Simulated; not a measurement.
Crystal: CoH.

```
Co H
1.0
     0.00000    1.84296    1.84296
     1.84296    0.00000    1.84296
     1.84296    1.84296    0.00000
Co H
1 1
Direct
  0.00000 0.00000 0.00000
  0.50000 0.50000 0.50000
```

The cell comes from a database or a generator and needn't be the stable form of this composition.

Base run:

| Item | Value |
| --- | --- |
| Program | unnamed code |
| Functional | PBE |
| Potentials or basis | built-in PAW |
| Cutoff | 420 eV (not typed: the program's choice for these potentials) |
| k mesh | 12 × 12 × 12 |
| Occupations | fermi-dirac, width 0.05 eV |
| Spin | no spin polarisation |

Its results: band gap on the k mesh none (metal or under the smearing width); pressure -1.7 GPa.

Q: The run is repeated on the same cell with these changes: spin from no spin polarisation to collinear spin, random start. What comes out?

A: Band gap on the k mesh none (metal or under the smearing width); pressure 2.7 GPa; net moment -1.17 μB per cell; site moments Co -1.16; H +0.02 μB.

Timing: of two timed runs behind this (PBE single point; inputs of 2 atoms), the shorter took 0.51 s of wall time and the longer 1.4 s, on 2 threads of Arm Neoverse V2. The hosts were shared with other jobs. The program was a development build.
